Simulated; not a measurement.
IrOs:

```xyz
2
Lattice="2.7436 0.0000 0.0000 -1.3718 2.3760 0.0000 0.0000 0.0000 4.3609" Properties=species:S:1:pos:R:3 pbc="T T T"
Ir    0.0000    1.5840    2.1804
Os    0.0000    0.0000    0.0000
```

The cell comes from a database or a generator and needn't be the stable form of this composition.

Program: an electronic-structure code. Alike in all runs: task band structure; potentials or basis built-in PAW; no spin polarisation; cell as given; k mesh 6 × 6 × 4; smearing fermi-dirac 0.05 eV; the mesh is coarse, so values aren't converged.

Problem. Order these runs on this cell by their pressure, lowest first.
A. level r2SCAN; cutoff (eV) 500
B. level PBEsol; cutoff (eV) 420
C. level LDA; cutoff (eV) 420

Solution. C (-11.5 GPa), B (-5.7 GPa), A (-2.0 GPa).

Caveats: all runs use coarse meshes; the PAW data sets come from PBE, with cores solved anew for the run's functional, which leaves a small shift of forces and pressure.

Not every run made on this cell is shown here.

Wall time of the runs with 2 atoms in the input: PBEsol band structure, 2.8 s; LDA band structure, 4.1 s; r2SCAN band structure, 5.6 s. They ran on 2 threads of Arm Neoverse V1. This isn't a like-for-like benchmark. The hosts were shared, and the program was a development build.
